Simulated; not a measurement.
MgCd2, space group R32: an equation of state with a fit, run with the program's Python interface.

The script, `mgcd2_eos.py`:
```python
"""Bulk modulus of MgCd2 from an E(V) curve."""

import dft as az
import numpy as np
from scipy.optimize import curve_fit

config = {
    "smearing": "methfessel_paxton",
    "width_ev": 0.02,
    "xc": "lda",
    "cutoff_ev": 500,
    "kmesh": (5, 5, 5),
}

vectors0 = np.array([
    [2.70469, 1.56155, 5.03129],
    [-2.70469, 1.56155, 5.03129],
    [0.0, -3.1231, 5.03129],
])
sites = [
    ("Mg", (0.16709, 0.16709, 0.16709)),
    ("Mg", (0.83291, 0.83291, 0.83291)),
    ("Cd", (0.66669, 0.0, 0.33331)),
    ("Cd", (0.0, 0.33331, 0.66669)),
    ("Cd", (0.5, 0.5, 0.5)),
    ("Cd", (0.33331, 0.66669, 0.0)),
]


def build(cell):
    crystal = az.Crystal(lattice=az.Lattice.of(cell))
    for symbol, position in sites:
        crystal = crystal.atom(symbol, position)
    return crystal

def vinet(v, e0, v0, b0, b1):
    eta = (v / v0) ** (1 / 3)
    return e0 + 2 * b0 * v0 / (b1 - 1) ** 2 * (2 - (5 + 3 * b1 * (eta - 1) - 3 * eta) * np.exp(-1.5 * (b1 - 1) * (eta - 1)))

# uniform scaling of the cell
volumes, energies = [], []
for scale in np.linspace(0.9, 1.1, 9):
    cell = vectors0 * scale ** (1 / 3)
    job = build(cell).calculation()
    job = job.occupations(config["smearing"], width=config["width_ev"]).functional(config["xc"])
    job = job.accuracy("medium")
    job = job.mixing("anderson", preconditioner="kerker")
    job = job.initial_density(normalization="cell").basis(config["cutoff_ev"])
    job = job.kpoints(*config["kmesh"])
    summary = job.run(threads=1).report
    volumes.append(abs(np.linalg.det(cell)) / len(sites))
    energies.append(summary["free_energy_ev"] / len(sites))
    print(f"V = {volumes[-1]:8.4f} A^3/atom  F = {energies[-1]:.5f} eV/atom")

guess = (min(energies), volumes[int(np.argmin(energies))], 0.5, 4.5)
(e0, v0, b0, b1), _ = curve_fit(vinet, np.array(volumes), np.array(energies), p0=guess, maxfev=20000)
print(f"Vinet fit: V0 = {v0:.4f} A^3/atom, B0 = {160.21766 * b0:.1f} GPa, B1 = {b1:.2f}")
print("largest residual", round(1000 * float(np.abs(vinet(np.array(volumes), e0, v0, b0, b1) - energies).max()), 3), "meV/atom")
```

From its runs, with one value withheld:

| V (Å³/atom) | F less the lowest row shown (meV/atom) |
| --- | --- |
| 19.125 | ? |
| 19.656 | 0.00 |
| 20.187 | 2.17 |
| 20.718 | 8.86 |
| 21.250 | 19.62 |
| 21.781 | 33.56 |
| 22.312 | 50.19 |
| 22.843 | 68.97 |
| 23.375 | 89.61 |

What is the missing energy at 19.125 Å³ an atom?

A third-order Birch-Murnaghan fit, E = E0 + (9 V0 B0 / 16) [(t - 1)³ B' + (t - 1)² (6 - 4t)] with t = (V0/V)^(2/3), through the 8 rows shown gives V0 = 19.708 Å³, B0 = 61.7 GPa, B' = 5.72 and E0 = -0.01 meV. At V = 19.125 Å³, t = 1.02022, and the fit extrapolates to 3.54 meV. The run gave 3.09 meV, a miss of 0.45 meV.

These settings explore the input space; cutoff and mesh may be short of convergence. Shape and fractional positions are held along the curve, so the bulk modulus is an upper value where they are free to relax. The mesh is modest for a metal, so energies can be off by several to tens of meV an atom and pressures by half a GPa or more; differences at equal mesh fare better. The structure comes from a database of computed cells and needn't be a stable or known phase. The whole script took 68 s on 1 thread of Intel(R) Xeon(R) 6975P-C (Granite Rapids), on a shared host, peak memory 0.54 GiB.
